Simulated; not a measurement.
Input and command of a calculation (plane waves; scalar-relativistic PAW potentials unless the input names others):

```yaml
crystal:
  lattice:
    - [3.5802456822, 0.0, 0.0719127]
    - [0.0, 3.5766860036, 0.0]
    - [0.0719127, 0.0, 3.4794600332]
  atoms:
    - { symbol: Tl, position: [0.5050217181, 0.5, 0.4933370051] }
    - { symbol: S, position: [-0.0050217181, 0.0, 0.0066629949] }
basis:
  xc_grid: 4
kpoints:
  mp_grid: { grid: [10, 10, 10] }
hamiltonian:
  xc: pbe
scf:
  occupations: { method: tetrahedron }
output:
  forces: true
  eigenvalues: true
  stress: true
```

```bash
dft run input.yaml --threads 1 --pin off --max-ram 1331MiB --backend cpu --events-out ev --progress --plain --runs-dir out
```

Abridged log:
```
Warning: output.forces, output.stress, relax.cell or npt_langevin: where a Kohn–Sham band that disperses or a degenerate level is filled in part under the method tetrahedron, the forces or the stress that this run publishes need not agree with its energy (scf.occupations.method in the input reference, under Limitations); prefer a smearing scheme for the forces or the stress
Basis set: ecut = 420 eV, 875 PW (Γ), exchange–correlation on 96×96×96 points (64 copies of the dense FFT grid, shifted against one another)
Bands: 14, of which v1, the nominal top of the filled ones, is band 10 counted from 1 (9 counted from 0)
Symmetry: 2 space group operations
k-points: 312 of 1000 (time reversal used)
SCF iter   1: F=—  HF=-12346.103997 eV  |F-HF|=—  |Δ(HF+E_count)|=         —  Δρ=2.96e-3  dr2=6.82e-3  ethr=1.77e-3  ⟨swp⟩=6.4  Hψ=26391  notcnv=0
SCF iter   2: F=—  HF=-12346.101782 eV  |F-HF|=—  |Δ(HF+E_count)|=   2.21e-3  Δρ=1.37e-3  dr2=1.37e-3  ethr=3.59e-5  ⟨swp⟩=2.0  Hψ=8260  notcnv=0  defer=18
SCF iter   3: F=—  HF=-12346.101647 eV  |F-HF|=—  |Δ(HF+E_count)|=   1.35e-4  Δρ=3.23e-4  dr2=3.75e-5  ethr=7.19e-6  ⟨swp⟩=2.8  Hψ=7881  notcnv=0  defer=18
SCF iter   4: F=—  HF=-12346.101634 eV  |F-HF|=—  |Δ(HF+E_count)|=   1.31e-5  Δρ=1.07e-4  dr2=8.47e-6  ethr=1.98e-7  ⟨swp⟩=2.0  Hψ=8582  notcnv=0  defer=18
SCF iter   5: F=—  HF=-12346.101641 eV  |F-HF|=—  |Δ(HF+E_count)|=   7.05e-6  Δρ=2.68e-5  dr2=1.57e-7  ethr=4.46e-8  ⟨swp⟩=2.0  Hψ=8390  notcnv=0  defer=18
SCF iter   6: F=-12346.101640 eV  HF=-12346.101640 eV  |F-HF|=1.12e-8  |Δ(HF+E_count)|=   1.02e-6  Δρ=6.50e-6  dr2=2.12e-8  ethr=5.26e-10  ⟨swp⟩=4.1  Hψ=14835  notcnv=0
SCF 1 converged in 6 iterations: F = -12346.101640 eV  dr2 = 2.12e-8
SCF converged after 6 iterations
Stability not checked: this state was not tested for a lower state beside it, because cold or Methfessel-Paxton smearing, or corrected tetrahedra, fill the levels in a way that the test cannot read (fill_not_monotonic; see scf.lower_state_search)
Free energy (F): -12346.101640 eV
Harris-Foulkes:  -12346.101640 eV  (|F-HF|=1.12e-8)
Internal energy: -12346.101640 eV  (E = F + TS)
E sigma→0 (E₀):  -12346.101640 eV
Fermi energy:    8.870706 eV
--- Forces (eV/Å), atoms counted from 1 ---
  atom   1  Tl    -0.02049256     0.00000000     0.01898085
  atom   2  S      0.02054998     0.00000000    -0.01901364
--- Stress (GPa, compression-positive) ---
        1.657742       0.000000       0.080456
        0.000000       1.763299       0.000000
        0.080456       0.000000       4.155133
  P = ⅓ Tr σ = 2.5254 GPa (25.254 kbar)
```

Apart from outputs and empty bands, the input differs from a reference run on usual settings in hamiltonian.xc: "pbesol" → "pbe"; basis.xc_grid: not typed → 4; scf.occupations.width: 0.1 → not typed; scf.occupations.method: "gaussian" → "tetrahedron"; basis.ecutwfc: 420 → not typed. The reference, at the same geometry (not necessarily relaxed), gave pressure -1.36 GPa, largest force 0.018 eV/Å, no gap on the mesh. This run converged in 6 SCF iterations (reference: 6) with a total energy on another zero, pressure 2.53 GPa, largest force 0.028 eV/Å, no gap on the mesh.

Of two timed runs behind this (inputs of 2 atoms), the shorter needed 26 s of wall time and the longer 27 s, on one thread (processor not recorded). For example: PBEsol single point, 27 s. The program was a development build.
